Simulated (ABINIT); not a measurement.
The system is TaC.

```xyz
2
Lattice="0.0000 2.2230 2.2230 2.2230 0.0000 2.2230 2.2230 2.2230 0.0000" Properties=species:S:1:pos:R:3 pbc="T T T"
Ta    0.0000    0.0000    0.0000
C     2.2230    2.2230    2.2230
```

Program: ABINIT 10.8.3 (patched build). Alike in all runs: potentials or basis JTH PAW PBE v2.0; cell as given; smearing fermi-dirac 0.05 eV. Hardware: 1 thread of Arm Neoverse V1, with other jobs on the host.

Q: Order these runs on this cell by their wall time, lowest first.
A. task band structure; level PBE; spin SOC, no magnetisation; k mesh 10 × 10 × 10; cutoff (eV) 544; fine-grid cutoff 1088.46 eV; mesh quality not flagged
B. task single point; level PBEsol; spin off; k mesh 6 × 6 × 6; cutoff (eV) 544; fine-grid cutoff 1088.46 eV; mesh quality coarse
C. task single point; level r2SCAN; spin off; k mesh 6 × 6 × 6; cutoff (eV) 653; fine-grid cutoff 1251.72 eV; mesh quality coarse

A: B (15 s), C (39 s), A (170 s).

Caveats: some runs use coarse meshes.
